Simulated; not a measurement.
**Cd2SeS: the cell at several levels of theory**

Cell and atoms of Cd2SeS built on the database structure prototype are relaxed in turn with PBE, r2SCAN and PBEsol.

Program: an electronic-structure code. PAW datasets, plane waves, zero pressure. (Simulation; spin polarisation is off.)

## Step 1: The system as given

Space group P3m1 (No. 156), trigonal; conventional cell a = 4.298 Å, c = 7.008 Å, 28.02 Å³ an atom. Around Cd lie 1 S at 2.58 Å and 3 Se at 2.66 Å; around Cd lie 3 S at 2.60 Å and 1 Se at 2.69 Å; around Se lie 4 Cd at 2.66–2.69 Å; around S lie 4 Cd at 2.58–2.60 Å.

Structure file:

```
CELL_PARAMETERS angstrom
4.29765 0.00000 0.00000
-2.14883 3.72188 0.00000
0.00000 0.00000 7.00787
ATOMIC_POSITIONS crystal
Cd 0.00000 0.00000 0.49023
Cd 0.33333 0.66667 0.00964
Se 0.33333 0.66667 0.62575
S 0.00000 0.00000 0.12238
```

## Step 2: PBE: cell and atoms

input.yaml reads:

```yaml
crystal:
  lattice:
    - [4.2976524075, 0.0, 0.0]
    - [-2.1488262038, 3.7218761616, 0.0]
    - [0.0, 0.0, 7.0078730001]
  atoms:
    - { symbol: Cd, position: [0.0, 0.0, 0.490227] }
    - { symbol: Cd, position: [0.33333333, 0.66666667, 0.009644] }
    - { symbol: Se, position: [0.33333333, 0.66666667, 0.625746] }
    - { symbol: S, position: [0.0, 0.0, 0.122382] }
kpoints:
  mp_grid: { grid: [6, 6, 4] }
hamiltonian:
  xc: pbe
scf:
  occupations: { method: fermi_dirac, width: 0.02 }
relax:
  f_tol: 0.005
  cell: {}
```

Started as:

```console
$ dft run input.yaml --threads 2 --pin off --max-ram 2211MiB --backend cpu --events-out ev --progress --plain --runs-dir out
```

After this run come: Relaxing with r2SCAN; Relaxation with PBEsol.

What does the calculation give? Wanted: for each run, a; c; volume; space group; SCF geometries.

**Answer**, as computed:

```
 level  a (Å)  c (Å)  volume (Å³/atom)  space group  SCF geometries
   PBE  4.288  6.997            27.848         P3m1               4
r2SCAN  4.251  6.929            27.105         P3m1               4
PBEsol  4.211  6.871            26.375         P3m1               5
```

In words: The first relaxation changed the volume by -0.6 % from the start. PBEsol gives the smallest cell and PBE the largest; they differ by 5.6 % in volume, a mean of 1.8 % in length.

Wall-clock times with 4 atoms in the input: PBE relaxation, 16 s; PBEsol relaxation, 24 s; r2SCAN relaxation, 42 s. They ran on 2 threads of Arm Neoverse V1. The times give a sense of scale, and aren't a controlled comparison. The hosts were shared, so the times are rough. The program was a development build.
